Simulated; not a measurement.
Input, command and steps of a relaxation.

```yaml
crystal:
  lattice:
    - [3.9797393164, 0.0, 0.0]
    - [0.0, 3.9797393164, 0.0]
    - [0.0, 0.0, 15.9189572656]
  atoms:
    - { symbol: Ba, position: [0.5, 0.5, 0.125] }
    - { symbol: Ti, position: [0.0, 0.0, 0.0] }
    - { symbol: O, position: [0.5, 0.0, 0.0] }
    - { symbol: O, position: [0.0, 0.5, 0.0] }
    - { symbol: O, position: [0.0, 0.0, 0.125] }
    - { symbol: Pb, position: [0.5, 0.5, 0.375] }
    - { symbol: Ti, position: [0.0, 0.0, 0.25] }
    - { symbol: O, position: [0.5, 0.0, 0.25] }
    - { symbol: O, position: [0.0, 0.5, 0.25] }
    - { symbol: O, position: [0.0, 0.0, 0.375] }
    - { symbol: Pb, position: [0.5, 0.5, 0.625] }
    - { symbol: Ti, position: [0.0, 0.0, 0.5] }
    - { symbol: O, position: [0.5, 0.0, 0.5] }
    - { symbol: O, position: [0.0, 0.5, 0.5] }
    - { symbol: O, position: [0.0, 0.0, 0.625] }
    - { symbol: Pb, position: [0.5, 0.5, 0.875] }
    - { symbol: Ti, position: [0.0, 0.0, 0.75] }
    - { symbol: O, position: [0.5, 0.0, 0.75] }
    - { symbol: O, position: [0.0, 0.5, 0.75] }
    - { symbol: O, position: [0.0, 0.0, 0.875] }
basis:
  ecutwfc: 420
kpoints:
  mp_grid: { grid: [8, 8, 2] }
hamiltonian:
  xc: pbe
scf:
  occupations: { method: gaussian, width: 0.02 }
output:
  forces: true
  stress: true
  eigenvalues: true
  populations: true
  write_density: true
  write_potential: true
  elf: true
  volumetric_format: npy
relax:
  adjacent_minimum: "off"
  f_tol: 0.01
  max_steps: 45
  cell: { stress_tol: 0.05 }
```

```bash
dft run input.yaml --threads 2 --pin off --max-ram 5120MiB --backend cpu --events-out ev --progress --plain --runs-dir out
```

Level of theory: DFT PBE, scalar-relativistic, plane waves, PAW.

Of 7 frames 7 are shown, positions in Å and forces in eV/Å; the SCF threshold varies from step to step. Steps run on the plane waves of an earlier cell, with a Pulay correction in the pressure. The basis is chosen afresh for the last frame, the zero of the energies, and can be on the way; energy and pressure step there, also at an unchanged geometry.

```xyz
20
Lattice="3.9797 0.0000 0.0000 0.0000 3.9797 0.0000 0.0000 0.0000 15.9190" Properties=species:S:1:pos:R:3:forces:R:3 pbc="T T T" step=1 free_energy_over_end_meV_per_atom=1.05 pressure_GPa=0.01
Ba    1.9899    1.9899    1.9899    0.0000    0.0000    0.0000
Ti    0.0000    0.0000    0.0000    0.0000    0.0000   -0.4180
O     1.9899    0.0000    0.0000    0.0000    0.0000   -0.0590
O     0.0000    1.9899    0.0000    0.0000    0.0000   -0.0590
O     0.0000    0.0000    1.9899    0.0000    0.0000    0.0000
Pb    1.9899    1.9899    5.9696    0.0000    0.0000    0.0700
Ti    0.0000    0.0000    3.9797    0.0000    0.0000    0.4180
O     1.9899    0.0000    3.9797    0.0000    0.0000    0.0590
O     0.0000    1.9899    3.9797    0.0000    0.0000    0.0590
O     0.0000    0.0000    5.9696    0.0000    0.0000   -0.0270
Pb    1.9899    1.9899    9.9493    0.0000    0.0000    0.0000
Ti    0.0000    0.0000    7.9595    0.0000    0.0000    0.0130
O     1.9899    0.0000    7.9595    0.0000    0.0000    0.0000
O     0.0000    1.9899    7.9595    0.0000    0.0000    0.0000
O     0.0000    0.0000    9.9493    0.0000    0.0000    0.0000
Pb    1.9899    1.9899   13.9291    0.0000    0.0000   -0.0700
Ti    0.0000    0.0000   11.9392    0.0000    0.0000   -0.0130
O     1.9899    0.0000   11.9392    0.0000    0.0000    0.0000
O     0.0000    1.9899   11.9392    0.0000    0.0000    0.0000
O     0.0000    0.0000   13.9291    0.0000    0.0000    0.0270
20
Lattice="3.9800 0.0000 0.0000 0.0000 3.9800 0.0000 0.0000 0.0000 15.9175" Properties=species:S:1:pos:R:3:forces:R:3 pbc="T T T" step=2 free_energy_over_end_meV_per_atom=0.67 pressure_GPa=-0.01
Ba    1.9900    1.9900    1.9897    0.0000    0.0000    0.0000
Ti    0.0000    0.0000   -0.0181    0.0000    0.0000   -0.2380
O     1.9900    0.0000   -0.0273    0.0000    0.0000    0.0160
O     0.0000    1.9900   -0.0273    0.0000    0.0000    0.0160
O     0.0000    0.0000    1.9897    0.0000    0.0000    0.0000
Pb    1.9900    1.9900    6.0207    0.0000    0.0000   -0.2430
Ti    0.0000    0.0000    3.9974    0.0000    0.0000    0.2380
O     1.9900    0.0000    4.0067    0.0000    0.0000   -0.0160
O     0.0000    1.9900    4.0067    0.0000    0.0000   -0.0160
O     0.0000    0.0000    5.9812    0.0000    0.0000    0.2300
Pb    1.9900    1.9900    9.9484    0.0000    0.0000    0.0000
Ti    0.0000    0.0000    7.9657    0.0000    0.0000   -0.0920
O     1.9900    0.0000    7.9682    0.0000    0.0000    0.0290
O     0.0000    1.9900    7.9682    0.0000    0.0000    0.0290
O     0.0000    0.0000    9.9484    0.0000    0.0000    0.0000
Pb    1.9900    1.9900   13.8762    0.0000    0.0000    0.2430
Ti    0.0000    0.0000   11.9312    0.0000    0.0000    0.0920
O     1.9900    0.0000   11.9287    0.0000    0.0000   -0.0290
O     0.0000    1.9900   11.9287    0.0000    0.0000   -0.0290
O     0.0000    0.0000   13.9157    0.0000    0.0000   -0.2300
20
Lattice="3.9804 0.0000 0.0000 0.0000 3.9804 0.0000 0.0000 0.0000 15.9166" Properties=species:S:1:pos:R:3:forces:R:3 pbc="T T T" step=3 free_energy_over_end_meV_per_atom=0.13 pressure_GPa=-0.04
Ba    1.9902    1.9902    1.9896    0.0000    0.0000    0.0000
Ti    0.0000    0.0000   -0.0272    0.0000    0.0000   -0.1810
O     1.9902    0.0000   -0.0305    0.0000    0.0000    0.0100
O     0.0000    1.9902   -0.0305    0.0000    0.0000    0.0100
O     0.0000    0.0000    1.9896    0.0000    0.0000    0.0000
Pb    1.9902    1.9902    6.0002    0.0000    0.0000   -0.0420
Ti    0.0000    0.0000    4.0064    0.0000    0.0000    0.1810
O     1.9902    0.0000    4.0096    0.0000    0.0000   -0.0100
O     0.0000    1.9902    4.0096    0.0000    0.0000   -0.0100
O     0.0000    0.0000    5.9902    0.0000    0.0000   -0.0610
Pb    1.9902    1.9902    9.9479    0.0000    0.0000    0.0000
Ti    0.0000    0.0000    7.9673    0.0000    0.0000    0.0070
O     1.9902    0.0000    7.9678    0.0000    0.0000    0.0140
O     0.0000    1.9902    7.9678    0.0000    0.0000    0.0140
O     0.0000    0.0000    9.9479    0.0000    0.0000    0.0000
Pb    1.9902    1.9902   13.8955    0.0000    0.0000    0.0420
Ti    0.0000    0.0000   11.9284    0.0000    0.0000   -0.0070
O     1.9902    0.0000   11.9279    0.0000    0.0000   -0.0140
O     0.0000    1.9902   11.9279    0.0000    0.0000   -0.0140
O     0.0000    0.0000   13.9055    0.0000    0.0000    0.0610
20
Lattice="3.9806 0.0000 0.0000 0.0000 3.9806 0.0000 0.0000 0.0000 15.9117" Properties=species:S:1:pos:R:3:forces:R:3 pbc="T T T" step=4 free_energy_over_end_meV_per_atom=0.03 pressure_GPa=0.00
Ba    1.9903    1.9903    1.9890    0.0000    0.0000    0.0000
Ti    0.0000    0.0000   -0.0340    0.0000    0.0000   -0.0840
O     1.9903    0.0000   -0.0335    0.0000    0.0000   -0.0010
O     0.0000    1.9903   -0.0335    0.0000    0.0000   -0.0010
O     0.0000    0.0000    1.9890    0.0000    0.0000    0.0000
Pb    1.9903    1.9903    5.9934    0.0000    0.0000   -0.0020
Ti    0.0000    0.0000    4.0119    0.0000    0.0000    0.0840
O     1.9903    0.0000    4.0114    0.0000    0.0000    0.0010
O     0.0000    1.9903    4.0114    0.0000    0.0000    0.0010
O     0.0000    0.0000    5.9905    0.0000    0.0000   -0.0950
Pb    1.9903    1.9903    9.9448    0.0000    0.0000    0.0000
Ti    0.0000    0.0000    7.9660    0.0000    0.0000    0.0400
O     1.9903    0.0000    7.9666    0.0000    0.0000    0.0050
O     0.0000    1.9903    7.9666    0.0000    0.0000    0.0050
O     0.0000    0.0000    9.9448    0.0000    0.0000    0.0000
Pb    1.9903    1.9903   13.8962    0.0000    0.0000    0.0020
Ti    0.0000    0.0000   11.9235    0.0000    0.0000   -0.0400
O     1.9903    0.0000   11.9229    0.0000    0.0000   -0.0050
O     0.0000    1.9903   11.9229    0.0000    0.0000   -0.0050
O     0.0000    0.0000   13.8991    0.0000    0.0000    0.0950
20
Lattice="3.9812 0.0000 0.0000 0.0000 3.9812 0.0000 0.0000 0.0000 15.9086" Properties=species:S:1:pos:R:3:forces:R:3 pbc="T T T" step=5 free_energy_over_end_meV_per_atom=0.00 pressure_GPa=-0.01
Ba    1.9906    1.9906    1.9886    0.0000    0.0000    0.0000
Ti    0.0000    0.0000   -0.0383    0.0000    0.0000   -0.0050
O     1.9906    0.0000   -0.0355    0.0000    0.0000   -0.0070
O     0.0000    1.9906   -0.0355    0.0000    0.0000   -0.0070
O     0.0000    0.0000    1.9886    0.0000    0.0000    0.0000
Pb    1.9906    1.9906    5.9884    0.0000    0.0000    0.0050
Ti    0.0000    0.0000    4.0154    0.0000    0.0000    0.0050
O     1.9906    0.0000    4.0126    0.0000    0.0000    0.0070
O     0.0000    1.9906    4.0126    0.0000    0.0000    0.0070
O     0.0000    0.0000    5.9876    0.0000    0.0000   -0.0460
Pb    1.9906    1.9906    9.9429    0.0000    0.0000    0.0000
Ti    0.0000    0.0000    7.9655    0.0000    0.0000    0.0370
O     1.9906    0.0000    7.9661    0.0000    0.0000   -0.0010
O     0.0000    1.9906    7.9661    0.0000    0.0000   -0.0010
O     0.0000    0.0000    9.9429    0.0000    0.0000    0.0000
Pb    1.9906    1.9906   13.8973    0.0000    0.0000   -0.0050
Ti    0.0000    0.0000   11.9202    0.0000    0.0000   -0.0370
O     1.9906    0.0000   11.9197    0.0000    0.0000    0.0010
O     0.0000    1.9906   11.9197    0.0000    0.0000    0.0010
O     0.0000    0.0000   13.8981    0.0000    0.0000    0.0460
20
Lattice="3.9812 0.0000 0.0000 0.0000 3.9812 0.0000 0.0000 0.0000 15.9079" Properties=species:S:1:pos:R:3:forces:R:3 pbc="T T T" step=6 free_energy_over_end_meV_per_atom=-0.01 pressure_GPa=0.00
Ba    1.9906    1.9906    1.9885    0.0000    0.0000    0.0000
Ti    0.0000    0.0000   -0.0388    0.0000    0.0000    0.0000
O     1.9906    0.0000   -0.0365    0.0000    0.0000    0.0000
O     0.0000    1.9906   -0.0365    0.0000    0.0000    0.0000
O     0.0000    0.0000    1.9885    0.0000    0.0000    0.0000
Pb    1.9906    1.9906    5.9869    0.0000    0.0000    0.0000
Ti    0.0000    0.0000    4.0158    0.0000    0.0000    0.0000
O     1.9906    0.0000    4.0134    0.0000    0.0000    0.0000
O     0.0000    1.9906    4.0134    0.0000    0.0000    0.0000
O     0.0000    0.0000    5.9856    0.0000    0.0000    0.0000
Pb    1.9906    1.9906    9.9425    0.0000    0.0000    0.0000
Ti    0.0000    0.0000    7.9669    0.0000    0.0000    0.0000
O     1.9906    0.0000    7.9668    0.0000    0.0000    0.0000
O     0.0000    1.9906    7.9668    0.0000    0.0000    0.0000
O     0.0000    0.0000    9.9425    0.0000    0.0000    0.0000
Pb    1.9906    1.9906   13.8981    0.0000    0.0000    0.0000
Ti    0.0000    0.0000   11.9180    0.0000    0.0000    0.0000
O     1.9906    0.0000   11.9181    0.0000    0.0000    0.0000
O     0.0000    1.9906   11.9181    0.0000    0.0000    0.0000
O     0.0000    0.0000   13.8993    0.0000    0.0000    0.0000
20
Lattice="3.9812 0.0000 0.0000 0.0000 3.9812 0.0000 0.0000 0.0000 15.9079" Properties=species:S:1:pos:R:3:forces:R:3 pbc="T T T" step=7 free_energy_over_end_meV_per_atom=0.00 pressure_GPa=0.00
Ba    1.9906    1.9906    1.9885    0.0000    0.0000    0.0000
Ti    0.0000    0.0000   -0.0388    0.0000    0.0000    0.0000
O     1.9906    0.0000   -0.0365    0.0000    0.0000    0.0000
O     0.0000    1.9906   -0.0365    0.0000    0.0000    0.0000
O     0.0000    0.0000    1.9885    0.0000    0.0000    0.0000
Pb    1.9906    1.9906    5.9869    0.0000    0.0000    0.0000
Ti    0.0000    0.0000    4.0158    0.0000    0.0000    0.0000
O     1.9906    0.0000    4.0134    0.0000    0.0000    0.0000
O     0.0000    1.9906    4.0134    0.0000    0.0000    0.0000
O     0.0000    0.0000    5.9856    0.0000    0.0000    0.0000
Pb    1.9906    1.9906    9.9425    0.0000    0.0000    0.0000
Ti    0.0000    0.0000    7.9669    0.0000    0.0000    0.0000
O     1.9906    0.0000    7.9668    0.0000    0.0000    0.0000
O     0.0000    1.9906    7.9668    0.0000    0.0000    0.0000
O     0.0000    0.0000    9.9425    0.0000    0.0000    0.0000
Pb    1.9906    1.9906   13.8981    0.0000    0.0000    0.0000
Ti    0.0000    0.0000   11.9180    0.0000    0.0000    0.0000
O     1.9906    0.0000   11.9181    0.0000    0.0000    0.0000
O     0.0000    1.9906   11.9181    0.0000    0.0000    0.0000
O     0.0000    0.0000   13.8993    0.0000    0.0000    0.0000
```

It took 4.5 min on 2 threads of Arm Neoverse V1, on a shared host, peak memory 1 GiB.

Spin–orbit coupling is left out, which can shift energies with elements as heavy as these.